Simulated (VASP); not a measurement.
Wanted: the native input for a VASP 6.6.1 run.

| Property | Result |
| --- | --- |
| Task | single point |
| Functional | PBEsol |
| Potentials or basis | VASP PAW PBE potentials, release 64 (Bi_d, Au) |
| Cutoff | 520 eV |
| k mesh | 12 × 12 × 6 |
| Occupations | gaussian, width 0.15 eV |
| Spin | no spin polarisation |
| Dipole correction | no |
| Further INCAR settings | ALGO = Fast; EDIFF = 1e-06; NBANDS = 20 |

The structure of BiAu lies in POSCAR:

```
BiAu
1.0
    2.1712818375     -2.1673933589      0.0003030553
    2.1712818375      2.1673933589      0.0003030553
   -0.1610321454      0.0000000000      5.5906418508
Bi Au
1 1
Direct
    0.0000000000      0.0000000000      0.5000000000
    0.0000000000      0.0000000000      0.0000000000
```

The cell comes from a database or a generator and needn't be the stable form of this composition.

One way to write it, as run:

INCAR

```
PREC = Accurate
ENCUT = 520
EDIFF = 1E-6
ISMEAR = 0
SIGMA = 0.15
LREAL = F
LASPH = T
NELM = 100
ALGO = Fast
ISIF = 2
LWAVE = F
LCHARG = F
GGA = PS
NBANDS = 20
```

KPOINTS

```
regular mesh
0
Gamma
  12 12 6
```

Potentials or basis: VASP PAW PBE potentials, release 64 (Bi_d, Au).

Launch:

```bash
$ cat potpaw_PBE.64/Bi_d/POTCAR potpaw_PBE.64/Au/POTCAR > POTCAR
$ mpirun -np 1 vasp_std > vasp.out
```

It gave:

The pressure is 0.1 GPa and the band gap on the k mesh is none (metal or under the smearing width).

Caveat: the PAW data sets were made with another functional, which shifts forces and pressure a little; spin-orbit coupling is left out, which moves the levels of the heavy elements.

It took 2.4 min on 1 thread of Intel(R) Xeon(R) Platinum 8488C (Sapphire Rapids), on a shared host, peak memory 0.36 GiB.
